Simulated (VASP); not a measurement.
Runs of VASP 6.6.1 on ZrIr. It takes space group Pm-3m (No. 221, cubic). Conventional cell: a = 3.318 Å, b = 3.318 Å, c = 3.318 Å, α = 90.00°, β = 90.00°, γ = 90.00°. Zr (site symmetry m-3m) is surrounded by 8 Ir at 2.87 Å. Ir (site symmetry m-3m) is surrounded by 8 Zr at 2.87 Å. 

```csv
task,cell,gap on the mesh (eV),pressure (GPa)
single point,as given,none,-2.1
electric field gradients,"volume scaled by 0.975, PAW files",none,2.7
electric field gradients,"volume scaled by 1.05, PAW files",none,-10.1
electric field gradients,"volume scaled by 0.95, PAW files",none,(a)
```

Alike in all rows: level PBE; potentials or basis VASP PAW PBE potentials, release 64 (Zr_sv, Ir); no spin polarisation; k mesh 10 × 10 × 10; cutoff (eV) 520; smearing fermi-dirac 0.05 eV.

Q: Estimate the missing entries.

A: (a) 8.3.

A k mesh can miss the band edges, and the runs leave out spin-orbit coupling on Ir, Zr.

A gap of «none» marks a metal or a gap under the smearing width.

Timing: 4 timed runs behind this (inputs of 2 atoms) needed 13 to 39 s of wall time each, on one MPI rank of Intel Xeon 6975P-C (Granite Rapids). For example: PBE single point, 39 s. Launch command: `mpirun -np 1 vasp_std > vasp.out`. The hosts were shared with other jobs.
